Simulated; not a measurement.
# SnO2: O-17 NMR of the central transition

Cell: a refined structure from the COD whose atoms were relaxed with PBE, the cell held.

```cif
data_SnO2
_symmetry_space_group_name_H-M 'P4_2/mnm'
_symmetry_Int_Tables_number 136
_cell_length_a 4.7380
_cell_length_b 4.7380
_cell_length_c 3.1865
_cell_angle_alpha 90.000
_cell_angle_beta 90.000
_cell_angle_gamma 90.000
loop_
_atom_site_label
_atom_site_type_symbol
_atom_site_symmetry_multiplicity
_atom_site_Wyckoff_symbol
_atom_site_fract_x
_atom_site_fract_y
_atom_site_fract_z
Sn Sn 2 a 0.0000 0.0000 0.0000
O O 4 f 0.3054 0.3054 0.0000
```

One atom of each set is listed.

All values are calculated (DFT, PBE, plane waves and PAW (field gradients read without the response of the frozen cores, which leaves them typically 4 to 6 % off), scalar-relativistic, 420 eV cutoff, Γ-centred 4×4×6 k-points, Fermi–Dirac smearing 0.02 eV), not measured.

O-17 has I = 5/2 and Q = -25.58 mb (Pyykkö 2018); at 28.2 T its Larmor frequency is ν₀ = 162.8 MHz. Only the quadrupole interaction is simulated: positions count from each site's isotropic chemical shift, and J coupling is left out, as are shift anisotropy and dipolar coupling, which fast spinning averages.

Q: Simulate the second-order pattern (fast magic-angle spinning, Gaussian broadening 0.2 kHz) of site O (3 Sn at 2.05–2.06 Å).

A: The calculation gives C_Q = 6.72 MHz and η = 0.15, so ν_Q = 1.01 MHz and the centre of gravity lies at -10.3 ppm (-1.68 kHz).

(offset (kHz), height): (-4.356, 0), (-4.223, 2), (-4.089, 6), (-3.955, 7), (-3.821, 7), (-3.687, 7), (-3.553, 7), (-3.419, 8), (-3.285, 8), (-3.151, 8), (-3.018, 9), (-2.884, 14), (-2.750, 38), (-2.616, 66), (-2.482, 85), (-2.348, 75), (-2.214, 61), (-2.080, 55), (-1.947, 52), (-1.813, 50), (-1.679, 50), (-1.545, 51), (-1.411, 53), (-1.277, 56), (-1.143, 61), (-1.009, 71), (-0.875, 91), (-0.742, 100), (-0.608, 79), (-0.474, 46), (-0.340, 10), (-0.206, 0)

At O V_zz stands upright on the plane through its three neighbours (within 1°).

At this cell the PBE pressure is 11 GPa, so with PBE the cell would grow if it were relaxed. The entry's cell may itself be off. Without spin–orbit coupling (the program notes it for Sn) the gradients can shift by some per cent, and by up to a factor of two, as the program warns.

Timing: the run behind this (6 atoms in its input) took 7.6 s on one thread of Intel Xeon Platinum 8259CL (Skylake/Cascade Lake), with a peak memory of 0.43 GiB. The command was `dft run input.yaml --threads 1 --pin off --max-ram 3072MiB --backend cpu --events-out ev --progress --plain --runs-dir out`. The host was shared, and the program was a development build.
